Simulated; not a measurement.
Strain response of SiO2

All numbers below come from DFT r2SCAN, scalar-relativistic, plane waves, PAW. Run with 500 eV cutoff, 6×6×6 k-mesh, Gaussian smearing of 0.02 eV, no spin polarisation.

Starting point, cell and atoms relaxed:

```yaml
crystal:
  lattice:
    - [3.97848, 2.29698, 2.61617]
    - [-3.97848, 2.29698, 2.61617]
    - [0.00000, -4.59395, 2.61617]
  atoms:
    - { symbol: Si, position: [0.71533, 0.28467, 0.50000] }
    - { symbol: Si, position: [0.50000, 0.71533, 0.28467] }
    - { symbol: Si, position: [0.28467, 0.50000, 0.71533] }
    - { symbol: O, position: [0.30958, 0.69042, 0.50000] }
    - { symbol: O, position: [0.50000, 0.30958, 0.69042] }
    - { symbol: O, position: [0.69042, 0.50000, 0.30958] }
    - { symbol: O, position: [0.00000, 0.33396, 0.66604] }
    - { symbol: O, position: [0.66604, 0.00000, 0.33396] }
    - { symbol: O, position: [0.33396, 0.66604, 0.00000] }
```

Deformation: uniaxial strain along c, with the lengths of a and b and the atoms relaxed and the angles held, all within the symmetry that the strain leaves. Energies are extrapolated to zero smearing. Gaps are generalised Kohn–Sham gaps over the whole zone.

| strain (%) | ΔE (meV/atom) | a (Å) | b (Å) | c (Å) | gap (eV) |
| --- | --- | --- | --- | --- | --- |
| -3.0 | 6.1 | 5.310 | 5.310 | 5.128 | 6.31 |
| -1.5 | 1.5 | 5.298 | 5.298 | 5.207 | 6.36 |
| +0.0 | 0.0 | 5.287 | 5.287 | 5.287 | 6.35 |
| +1.5 | 1.5 | 5.275 | 5.275 | 5.366 | 6.32 |
| +3.0 | 5.9 | 5.263 | 5.263 | 5.445 | 6.26 |

(1) What stiffness (1/V) d²E/dε² at zero strain does a cubic fit over all points give?

(2) How does the free axis a answer a small strain?

(3) How fast does the gap move with strain on either side?

## Answers

(1) A cubic fit gives (1/V) d²E/dε² = 134 GPa at zero strain (Young's modulus along this axis, angles held).

(2) Between the innermost points its strain is -0.15 times the applied one.

(3) -3 meV per percent on the compressed side and -24 meV per percent on the stretched side; it is direct at -1.5 %, indirect at zero and indirect at +1.5 %.

This form isn't the usual stable structure of the compound.

Cost: 5 runs of about 6.6 core-minutes in all, on AMD EPYC 9R45 (Zen 5) (shared hosts).